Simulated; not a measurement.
**ScPd$_{3}$: frozen-core PAW against all-electron methods**

```
CELL_PARAMETERS angstrom
3.96900 0.00000 0.00000
0.00000 3.96900 0.00000
0.00000 0.00000 3.96900
ATOMIC_POSITIONS crystal
Sc 0.00000 0.00000 0.00000
Pd 0.00000 0.50000 0.50000
Pd 0.50000 0.00000 0.50000
Pd 0.50000 0.50000 0.00000
```

Atom numbers follow the list: Sc1, Pd2, Pd3, Pd4.

The geometry is COD entry 1523568, unchecked; take it as a test cell.

Spin polarisation is left out, and whether a magnetic state lies lower isn't shown here.

All numbers are computed: DFT, PBEsol, PAW with the program's default frozen-core files, scalar-relativistic; DFT, PBEsol, all-electron LAPW, scalar-relativistic.

For PAW: a Γ-centred 8×8×8 k mesh, Fermi–Dirac smearing of 0.05 eV, cutoff 420 eV, no spin polarisation; the PAW files were made with PBE, and the program remakes their frozen cores for this functional. LAPW targets a basis error of 1 meV/atom. The runs share mesh, smearing and spin set-up. Plane-wave (PAW) pressures include the program's estimate of the Pulay term.

Stress and pressure are positive in compression.

Levels count from the Fermi level.

PAW results:

| quantity | PAW |
| --- | --- |
| pressure (GPa) | -3.27 |
| highest filled level at R (eV) | -0.189 |
| lowest empty level at R (eV) | 0.864 |
| highest filled level at Γ (eV) | -0.284 |
| lowest empty level at Γ (eV) | 0.148 |

Question: What does full-potential LAPW give for the same quantities?

Answer: 
| quantity | LAPW |
| --- | --- |
| pressure (GPa) | -3.29 |
| highest filled level at R (eV) | -0.188 |
| lowest empty level at R (eV) | 0.861 |
| highest filled level at Γ (eV) | -0.281 |
| lowest empty level at Γ (eV) | 0.148 |

Time and hardware: of two timed runs behind this (inputs of 4 atoms), the shorter took 15 s of wall time and the longer 44 s, on one thread of Intel Xeon 6975P-C (Granite Rapids). Launch command: `dft run input.yaml --threads 1 --pin off --max-ram 4096MiB --backend cpu --events-out ev --progress --plain --runs-dir out`. The hosts were shared, so the times are rough. The program was a development build.
